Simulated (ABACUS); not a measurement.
# ScTe (P6_3/mmc) in ABACUS: equation of state, part 2 of 2

ABACUS 3.10.1. Earlier steps stand in the parts before.

## (4) Equation of state, PBE, 24.28 Å³/atom (volume scaled by 0.98)

Contents of INPUT:

```
INPUT_PARAMETERS
suffix              ScTe
calculation         scf
basis_type          pw
pseudo_dir          ./
symmetry            1
dft_functional      pbe
ecutwfc             83
pseudo_rcut         10
nspin               1
nbands              33
ks_solver           dav
smearing_method     fd
smearing_sigma      0.00367493
scf_thr             1e-08
scf_nmax            100
mixing_type         broyden
mixing_beta         0.7
cal_force           1
cal_stress          1
kpar                4
```

Contents of STRU:

```
ATOMIC_SPECIES
Te 127.6000 Te.upf
Sc 44.9559 Sc.upf

LATTICE_CONSTANT
1.8897261246

LATTICE_VECTORS
4.0943347369 0.0000000000 0.0000000000
-2.0471673684 3.5457978938 0.0000000000
0.0000000000 0.0000000000 6.6897972957

ATOMIC_POSITIONS
Direct

Te
0.0
2
0.6666666667 0.3333333333 0.7500000000 1 1 1
0.3333333333 0.6666666667 0.2500000000 1 1 1

Sc
0.0
2
0.0000000000 0.0000000000 0.5000000000 1 1 1
0.0000000000 0.0000000000 0.0000000000 1 1 1
```

Contents of KPT:

```
K_POINTS
0
Gamma
8 8 4 0 0 0
```

Potentials or basis: PseudoDojo NC SR 0.4.1 PBE standard, plane waves.

Run with:

```
OMP_NUM_THREADS=1 mpirun -np 4 abacus > log
```

running log:

```text
ABACUS v3.10.1

               Atomic-orbital Based Ab-initio Computation at UStc

 ------------------------------------------------------------------------------------

 READING GENERAL INFORMATION
                           global_out_dir = OUT.ScTe/
                           global_in_card = INPUT
                               pseudo_dir = ./
                              orbital_dir =
                                    DSIZE = 4
                                    GSIZE = 1

 READING UNITCELL INFORMATION
                                    ntype = 2
                  lattice constant (Bohr) = 1.88973
              lattice constant (Angstrom) = 1

 READING ATOM TYPE 1
                               atom label = Te
                      L=0, number of zeta = 1
                      L=1, number of zeta = 1
                      L=2, number of zeta = 1
             number of atom for this type = 2

 READING ATOM TYPE 2
                               atom label = Sc
                      L=0, number of zeta = 1
                      L=1, number of zeta = 1
                      L=2, number of zeta = 1
             number of atom for this type = 2

                        TOTAL ATOM NUMBER = 4
DIRECT COORDINATES
    atom                   x                   y                   z     mag                  vx                  vy                  vz
taud_Te1            0.6666666667        0.3333333333        0.7500000000  0.0000        0.0000000000        0.0000000000        0.0000000000
taud_Te2            0.3333333333        0.6666666667        0.2500000000  0.0000        0.0000000000        0.0000000000        0.0000000000
taud_Sc1            0.0000000000        0.0000000000        0.5000000000  0.0000        0.0000000000        0.0000000000        0.0000000000
taud_Sc2            0.0000000000        0.0000000000        0.0000000000  0.0000        0.0000000000        0.0000000000        0.0000000000

                          Volume (Bohr^3) = 655.401
                             Volume (A^3) = 97.1202

 Lattice vectors: (Cartesian coordinate: in unit of a_0)
             +4.09433                  +0                  +0
             -2.04717             +3.5458                  +0
                   +0                  +0             +6.6898
 Reciprocal vectors: (Cartesian coordinate: in unit of 2 pi/a_0)
             +0.24424           +0.141012                  -0
[... 242 lines left out ...]

 Notice: Threshold on eigenvalues was too large.
 hsover_error=0.54 > DRHO=0.0408446
 Origin diag ethr = 0.01
 New diag ethr = 7.56382e-05

 Density error is 0.0405798714548
                          Error Threshold = 7.5638215743e-05
----------------------------------------------------------
     Energy           Rydberg                 eV
----------------------------------------------------------
 E_KohnSham     -613.3492556673      -8345.0447411338
 E_Harris       -613.6600609332      -8349.2734637191
 E_Fermi        0.9228888184         12.5565465503
----------------------------------------------------------
[... 63 lines left out ...]
 Density error is 6.57287161778e-09
                          Error Threshold = 1.16452915835e-10
----------------------------------------------------------
     Energy           Rydberg                 eV
----------------------------------------------------------
 E_KohnSham     -613.3529060583      -8345.0944072519
 E_KS(sigma->0) -613.3522470920      -8345.0854415553
 E_Harris       -613.3529582121      -8345.0951168403
 E_band         -52.9736610014       -720.7436335397
 E_one_elec     -235.3232466934      -3201.7370268905
 E_Hartree      138.0256317567       1877.9350619414
 E_xc           -131.3671518845      -1787.3417956605
 E_Ewald        -384.6868213045      -5233.9327152491
 E_entropy(-TS) -0.0013179326        -0.0179313931
 E_descf        0.0000000000         0.0000000000
 E_exx          0.0000000000         0.0000000000
 E_Fermi        0.9299344783         12.6524076717
----------------------------------------------------------

 charge density convergence is achieved
 final etot is -8345.0944073 eV
 EFERMI = 12.652407672 eV

 STATE ENERGY(eV) AND OCCUPATIONS    NSPIN == 1
 1/8 kpoint (Cartesian) = 0.0000 0.0000 0.0000 (8437 pws)
       1       -37.5906     0.00781250
       2       -37.5746     0.00781250
       3       -25.1235     0.00781250
       4       -25.1235     0.00781250
       5       -25.1220     0.00781250
       6       -25.1220     0.00781250
[... 200 lines left out ...]
      32        14.2878    2.92648e-16
      33        14.8782    2.17644e-21

[... levels at 2 further k points ...]

------------------------------------------------------------------------------------------
 TOTAL-FORCE (eV/Angstrom)
------------------------------------------------------------------------------------------
                       Te1         0.0000000000         0.0000000000         0.0000000000
                       Te2         0.0000000000         0.0000000000         0.0000000000
                       Sc1         0.0000000000         0.0000000000         0.0000000000
                       Sc2         0.0000000000         0.0000000000         0.0000000000
------------------------------------------------------------------------------------------

----------------------------------------------------------------
 TOTAL-STRESS (KBAR)
----------------------------------------------------------------
        39.0695263702        -0.0000000006        -0.0000000000
        -0.0000000006        39.0695263692        -0.0000000000
         0.0000000000        -0.0000000000        59.1620140712
----------------------------------------------------------------
 TOTAL-PRESSURE: 45.767022 KBAR

 --------------------------------------------
 !FINAL_ETOT_IS -8345.0944072518923349 eV
 --------------------------------------------
```

stdout:

```text
ABACUS v3.10.1

               Atomic-orbital Based Ab-initio Computation at UStc

%%%%%%%%%%%%%%%%%%%%%%%%%%%%%%%%%%%%%%%%%%%%%%%%%%%%%%%%%%%%%%%%%%%%%%%%%%%%%%%%%%%%%%%%%%%%%%%%%%%%%%%%%
 Warning: the number of valence electrons in pseudopotential > 6 for Te: [Kr] 4d10 5s2 5p4
[... 34 lines left out ...]
 TOTAL-STRESS (KBAR)
----------------------------------------------------------------
        39.0695263702        -0.0000000006        -0.0000000000
        -0.0000000006        39.0695263692        -0.0000000000
         0.0000000000        -0.0000000000        59.1620140712
----------------------------------------------------------------
 TOTAL-PRESSURE: 45.767022 KBAR
```

Hardware: 4 MPI ranks of Intel Xeon Platinum 8259CL at 2.50GHz (Skylake/Cascade Lake), shared host.

Results:

```yaml
Free_energy: -8345.0944 eV
Pressure: 4.6 GPa
Band_gap_on_the_k_mesh: none (metal or under the smearing width)
```

Caveat: there are fewer bands than atomic start orbitals, so a level may be missed at k points of high symmetry.

## (5) Equation of state, PBE, 24.78 Å³/atom

INPUT is that of step 4.

STRU, as its differences from that of step 4:

```diff
@@ -8,5 +8,5 @@
 LATTICE_VECTORS
-4.0943347369 0.0000000000 0.0000000000
--2.0471673684 3.5457978938 0.0000000000
-0.0000000000 0.0000000000 6.6897972957
+4.1220000000 0.0000000000 0.0000000000
+-2.0610000000 3.5697567144 0.0000000000
+0.0000000000 0.0000000000 6.7350000000
```

KPT is that of step 4.

Run with:

```
OMP_NUM_THREADS=1 mpirun -np 4 abacus > log
```

The run converged. Its results:

| Property | Result |
| --- | --- |
| Free energy | -8345.1412 eV |
| Pressure | 3.0 GPa |
| Band gap on the k mesh | none (metal or under the smearing width) |

Caveat: there are fewer bands than atomic start orbitals, so a level may be missed at k points of high symmetry.

## (6) Equation of state, PBE, 25.27 Å³/atom (volume scaled by 1.02)

INPUT is that of step 5.

STRU, as its differences from that of step 5:

```diff
@@ -8,5 +8,5 @@
 LATTICE_VECTORS
-4.1220000000 0.0000000000 0.0000000000
--2.0610000000 3.5697567144 0.0000000000
-0.0000000000 0.0000000000 6.7350000000
+4.1492988088 0.0000000000 0.0000000000
+-2.0746494044 3.5933981763 0.0000000000
+0.0000000000 0.0000000000 6.7796039489
```

KPT is that of step 5.

Potentials or basis: PseudoDojo NC SR 0.4.1 PBE standard, plane waves.

Run with:

```
OMP_NUM_THREADS=1 mpirun -np 4 abacus > log
```

Hardware: 4 MPI ranks of Intel Xeon Platinum 8259CL at 2.50GHz (Skylake/Cascade Lake), shared host.

The run converged. Its results:

```yaml
Free_energy: -8345.1690 eV
Pressure: 1.5 GPa
Band_gap_on_the_k_mesh: none (metal or under the smearing width)
```

Caveat: there are fewer bands than atomic start orbitals, so a level may be missed at k points of high symmetry.

## (7) Equation of state, PBE, 25.77 Å³/atom (volume scaled by 1.04)

INPUT is that of step 6.

STRU, as its differences from that of step 6:

```diff
@@ -8,5 +8,5 @@
 LATTICE_VECTORS
-4.1492988088 0.0000000000 0.0000000000
--2.0746494044 3.5933981763 0.0000000000
-0.0000000000 0.0000000000 6.7796039489
+4.1762430625 0.0000000000 0.0000000000
+-2.0881215313 3.6167325845 0.0000000000
+0.0000000000 0.0000000000 6.8236285847
```

KPT is that of step 6.

Run with:

```
OMP_NUM_THREADS=1 mpirun -np 4 abacus > log
```

Hardware: 4 MPI ranks of Intel Xeon Platinum 8259CL at 2.50GHz (Skylake/Cascade Lake), shared host.

Results (log left out):

```
Free energy            : -8345.1796 eV
Pressure               : 0.2 GPa
Band gap on the k mesh : none (metal or under the smearing width)
```

Caveat: there are fewer bands than atomic start orbitals, so a level may be missed at k points of high symmetry.

## (8) Equation of state, PBE, 26.26 Å³/atom (volume scaled by 1.06)

INPUT is that of step 7.

STRU, as its differences from that of step 7:

```diff
@@ -8,5 +8,5 @@
 LATTICE_VECTORS
-4.1762430625 0.0000000000 0.0000000000
--2.0881215313 3.6167325845 0.0000000000
-0.0000000000 0.0000000000 6.8236285847
+4.2028440540 0.0000000000 0.0000000000
+-2.1014220270 3.6397697189 0.0000000000
+0.0000000000 0.0000000000 6.8670923590
```

KPT is that of step 7.

Run with:

```
OMP_NUM_THREADS=1 mpirun -np 4 abacus > log
```

Hardware: 4 MPI ranks of Intel Xeon Platinum 8259CL at 2.50GHz (Skylake/Cascade Lake), shared host.

Results (log left out):

```yaml
Free_energy: -8345.1748 eV
Pressure: -1.0 GPa
Band_gap_on_the_k_mesh: none (metal or under the smearing width)
```

Caveat: there are fewer bands than atomic start orbitals, so a level may be missed at k points of high symmetry.

## (9) Equation of state, PBE

Potentials or basis: PseudoDojo NC SR 0.4.1 PBE standard, plane waves.

No new run: the results of the series are fitted here.

Results:

```yaml
Equilibrium_volume: 25.85 Å³/atom
Bulk_modulus_at_fixed_shape_and_positions: 64 GPa
Pressure_derivative_of_the_bulk_modulus: 4.3
```

Energy against volume, from the lowest point:
```tsv
volume (Å³/atom)	energy (meV/atom)
23.289	61.04
23.785	38.25
24.280	21.30
24.776	9.61
25.271	2.66
25.767	0.00
26.262	1.20
```

Caveat: the cell was scaled at fixed shape and fractional positions, which overstates the stiffness of a crystal with free parameters, most of all of layers and chains.
